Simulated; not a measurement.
Runs of the program on Si. It takes space group Fd-3m (No. 227, cubic). Conventional cell: a = 5.444 Å, b = 5.444 Å, c = 5.444 Å, α = 90.00°, β = 90.00°, γ = 90.00°. Si (site symmetry -43m) is surrounded by 4 Si at 2.36 Å.

| task | level | cell | k mesh | smearing | atoms under strain | q mesh | points for each segment of the path | gap on the mesh (eV) | pressure (GPa) | relaxed volume (Å³/atom) |
| --- | --- | --- | --- | --- | --- | --- | --- | --- | --- | --- |
| elastic constants | PBEsol | as given | 6 × 6 × 6 | fixed | relaxed | - | - | 0.60 | -0.4 | - |
| relaxation of cell and atoms | BLYP+D4 | relaxed | 8 × 8 × 8 | fermi-dirac 0.05 eV | - | - | - | 0.83 | 0.0 | (d) |
| relaxation of cell and atoms | PBEsol+D3(BJ) | relaxed | 8 × 8 × 8 | fermi-dirac 0.05 eV | - | - | - | (a) | 0.0 | 19.63 |
| relaxation of cell and atoms | RPBE+D3(BJ) | relaxed | 8 × 8 × 8 | fermi-dirac 0.05 eV | - | - | - | (c) | 0.0 | 18.58 |
| relaxation of cell and atoms | BLYP+D3(BJ) | relaxed | 8 × 8 × 8 | fermi-dirac 0.05 eV | - | - | - | (b) | 0.0 | 19.83 |
| relaxation of cell and atoms | PBEsol+D4 | relaxed | 8 × 8 × 8 | fermi-dirac 0.05 eV | - | - | - | 0.49 | 0.0 | 19.77 |
| phonons | PBEsol | as given | 6 × 6 × 6 | fixed | - | 2 × 2 × 2 | 8 | 0.60 | - | - |
| band structure | RPBE | as given | 8 × 8 × 8 | fermi-dirac 0.05 eV | - | - | 14 | 0.68 | 2.9 | - |

Alike in all rows: potentials or basis built-in PAW; no spin polarisation; cutoff (eV) 420.

Estimate the missing entries.

(a) 0.48; (b) 0.82; (c) 0.53; (d) 19.93.

Caveats: the PAW data sets come from PBE, with cores solved anew for the run's functional, which leaves a small shift of forces and pressure; the plane-wave basis is chosen anew once the cell has moved, so the energies of steps on either side of that aren't comparable (some runs); the gap is small at this level, which inflates the dielectric constant (some runs).

A k mesh can miss the band edges.

Runs at the PBE level aren't shown here.

Run times: 8 timed runs behind this needed 2.2 to 14 s of wall time each (median 2.6 s), on 2 threads of Intel Xeon at 2.7 GHz. Among them: RPBE band structure (2 atoms), 2.2 s; PBEsol+D3(BJ) cell relaxation (2 atoms), 2.5 s; PBEsol+D4 cell relaxation (2 atoms), 2.5 s; BLYP+D4 cell relaxation (2 atoms), 2.7 s; PBEsol elastic-constant run (2 atoms), 6.1 s; PBEsol phonon run, 14 s. Launch command: `dft run input.yaml --threads 2 --pin off --max-ram 5632MiB --backend cpu --events-out ev --progress --plain --runs-dir out`. The times give a sense of scale, and aren't a controlled comparison. The hosts were shared, and the program was a development build.
